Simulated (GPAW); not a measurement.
Input of a GPAW 26.7.0 run:

Contents of run.py:

```python
from ase import Atoms
from ase.filters import FrechetCellFilter
from ase.io import write
from ase.optimize import BFGS
from ase.units import GPa
from gpaw import GPAW, PW, setup_paths

setup_paths.insert(0, '.')

atoms = Atoms(['Zn'],
              cell=[[-1.569037, 1.569037, 1.569037],
                    [1.569037, -1.569037, 1.569037],
                    [1.569037, 1.569037, -1.569037]],
              scaled_positions=[[0.0, 0.0, 0.0]],
              pbc=True)

calc = GPAW(mode=PW(600),
            xc='PBEsol',
            kpts={'size': (12, 12, 12), 'gamma': True},
            occupations={'name': 'fermi-dirac', 'width': 0.05},
            nbands=13,
            convergence={'density': 1e-05, 'forces': 0.0001},
            maxiter=150,
            txt='gpaw.txt')
atoms.calc = calc
opt = BFGS(FrechetCellFilter(atoms, scalar_pressure=5 * GPa), trajectory='relax.traj', logfile='-')
done = opt.run(fmax=0.02, steps=60)
calc.write('gs.gpw')
write('result.traj', atoms)
print('Converged:', done)
print('Cell:', atoms.cell.cellpar().round(4))
print('Volume:', round(atoms.get_volume(), 4))
print(atoms.get_scaled_positions().round(5))
```

Potentials or basis: PAW data sets generated in the run's folder for this functional, pw.

Run with:

```sh
$ gpaw-setup -f PBEsol Zn
$ OMP_NUM_THREADS=1 python run.py
```

(1) What does it give for the relaxed volume?

(2) Estimate the relaxed cell.

(3) What does it give for the space group after relaxing (to 0.05 Å)?

(4) Predict the band gap on the k mesh.

Results:

(1) 13.52 Å³/atom.

(2) a = 2.599 Å, b = 2.599 Å, c = 2.599 Å, α = 109.47°, β = 109.47°, γ = 109.47°.

(3) Im-3m (No. 229).

(4) none (metal or under the smearing width).

Caveat: the real-space grid changes only in steps as the cell moves.

Timing: the PBEsol cell relaxation behind this needed 32 s on one thread of Arm Neoverse V2. The host was shared, so the time is rough.
